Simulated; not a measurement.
Theory: DFT PBE, scalar-relativistic, plane waves, PAW. Settings: cutoff 420 eV, Γ-centred meshes spaced at most about 0.3 Å⁻¹, and about 0.25 Å⁻¹ or finer for metals (2π included), Gaussian smearing. No spin polarisation.

These are static total energies at zero pressure.

Compare these two cells of Y2Al3Si2, each relaxed at this level.

A. Space group Amm2 (No. 38), orthorhombic, a = 4.504 Å, b = 7.901 Å, c = 8.212 Å. Y has 4 Si at 2.82–2.90 Å, 6 Al at 3.05–3.12 Å, 1 Y at 3.59 Å and 3 Y at 4.12–4.31 Å; around Al on a site of symmetry m lie 1 Si at 2.75 Å, 2 Al at 2.85–2.86 Å, 3 Si at 2.93–2.97 Å and 4 Y at 3.05–3.06 Å; around Al on a site of symmetry mm2 lie 4 Al at 2.85–2.86 Å, 2 Si at 2.98 Å and 4 Y at 3.12 Å; around Si on its first site lie 4 Y at 2.82–2.90 Å, 6 Al at 2.93–2.98 Å and 2 Si at 3.40 Å; around Si on its second site lie 2 Al at 2.75 Å, 4 Y at 2.89 Å, 2 Al at 2.97 Å and 2 Si at 3.40 Å.

B. Space group P4/mmm (No. 123), tetragonal, a = 3.981 Å, c = 8.648 Å. Y has 4 Si at 2.93 Å, 8 Al at 3.22–3.34 Å, 1 Y at 3.58 Å and 4 Y at 3.98 Å; Al on a site of symmetry mmm is surrounded by 4 Si at 2.64 Å, 4 Al at 2.81 Å and 4 Y at 3.22 Å; Al on a site of symmetry 4/mmm has 2 Si at 2.59 Å and 8 Y at 3.34 Å; around Si lie 5 Al at 2.59–2.64 Å and 4 Y at 2.93 Å.

Task: Which form is favoured at zero pressure, and by what margin per atom?

Result: B is lower, by 123 meV/atom. A has space group Amm2 (No. 38), 20.9 Å³/atom and no gap on its mesh; B has space group P4/mmm (No. 123), 19.6 Å³/atom and no gap. Counting Al or Y atoms around Si (for each partner element, those within 1.25 times its shortest distance or 1.15 times the sum of covalent radii, where it is the nearest in units of that sum or under 1.3; a plus sign parts groups by distance over the sum of covalent radii; a slash parts the counts of unlike sites), A has Si 4+4/4+6 and B has Si 4+5. The denser one is the lower, and pressure would at first widen the difference. Both come from invented guesses. The lowest form computed isn't among them: it has space group C2/m (No. 12), 19.2 Å³/atom, is reached from a measured cell (COD) and lies 138 meV/atom below the best shown.

Cells relaxed within their symmetry can be saddle points. Some structure types and database cells were kept out of the candidates from the start, so a known form may be missing.
